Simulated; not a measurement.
## Ti3Sn: the effect of functional

Crystal: Ti3Sn.

```
CELL_PARAMETERS angstrom
4.15693 0.00000 0.00000
0.00000 4.15693 0.00000
0.00000 0.00000 4.15693
ATOMIC_POSITIONS crystal
Sn 0.00000 0.00000 0.00000
Ti 0.00000 0.50000 0.50000
Ti 0.50000 0.00000 0.50000
Ti 0.50000 0.50000 0.00000
```

Measurements of this composition are mostly on another form, of space group No. 194.

Alike in all runs:

```yaml
Program: an electronic-structure code
Task: band structure
Potentials_or_basis: all-electron LAPW, scalar-relativistic
Cutoff: 203 eV (chosen from the basis error)
Basis_error_allowed: 0.002 eV/atom
k_mesh: 7 × 7 × 7
Occupations: fermi-dirac, width 0.05 eV
Spin: no spin polarisation
```

```csv
functional,pressure (GPa)
PBEsol,-3.7
LDA,?
r2SCAN,-0.2
```

Question: What does the run with functional LDA give?

Answer: Pressure -7.6 GPa.

Timing: 3 timed runs behind this (inputs of 4 atoms) took 8 to 11 s of wall time each, on 2 threads of Arm Neoverse V2. The hosts were shared, and the program was a development build.
